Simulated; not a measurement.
SrMn2As2: the effect of target pressure

SrMn2As2:

```xyz
5
Lattice="4.0763 0.0000 0.0000 -2.0382 3.5302 0.0000 0.0000 0.0000 7.3515" Properties=species:S:1:pos:R:3 pbc="T T T"
Sr    0.0000    0.0000    0.0000
As    0.0000    2.3535    2.0734
As    2.0382    1.1767    5.2780
Mn    0.0000    2.3535    4.5014
Mn    2.0382    1.1767    2.8500
```

The cell is a database's computed one.

Alike in all runs:

* Program: an electronic-structure code
* Task: relaxation of cell and atoms
* Functional: PBEsol
* Potentials or basis: built-in PAW
* Cutoff: 420 eV (not typed: the program's choice for these potentials)
* k mesh: 8 × 8 × 4
* Occupations: fermi-dirac, width 0.05 eV
* Spin: collinear spin, ferromagnetic start
* Starting moments: [0.0, 0.0, 0.0, 4.0, 4.0] μB

Each run relaxes the cell or the atoms first.

```csv
target pressure,relaxed volume (Å³/atom),moment (μB)
2 GPa,18.99,4.44
5 GPa,18.37,4.24
10 GPa,17.52,3.89
20 GPa,?,?
30 GPa,15.32,3.01
```

Task: What does the run with target pressure 20 GPa give?

Result: Relaxed volume 16.30 Å³/atom; moment 3.48 μB.

Worked out: In Murnaghan's law V^(-B') rises as a straight line in P. The other rows fit best with B' = 3.7, V0 = 19.46 Å³/atom and B0 = 78 GPa, which gives 16.25 Å³/atom at 20 GPa, against the run's 16.30. A parabola through the other rows of the moment, of slope -0.0443 μB per GPa there, gives 3.37 μB, against the run's 3.48.

Caveats: the plane-wave basis is chosen anew once the cell has moved, so the energies of steps on either side of that aren't comparable; only a ferromagnetic start was run, and an antiferromagnetic order may lie lower in energy; the PAW data sets come from PBE, with cores solved anew for the run's functional, which leaves a small shift of forces and pressure; the volume moved by over 15 % (some runs).

Time and hardware: 5 timed runs behind this (PBEsol cell relaxation; inputs of 5 atoms) took 29 to 38 s of wall time each (median 29 s), on 2 threads of AMD EPYC 9R45 (Zen 5). Launch command: `dft run input.yaml --threads 2 --pin off --max-ram 5632MiB --backend cpu --events-out ev --progress --plain --runs-dir out`. The hosts were shared, so the times are rough. The program was a development build.
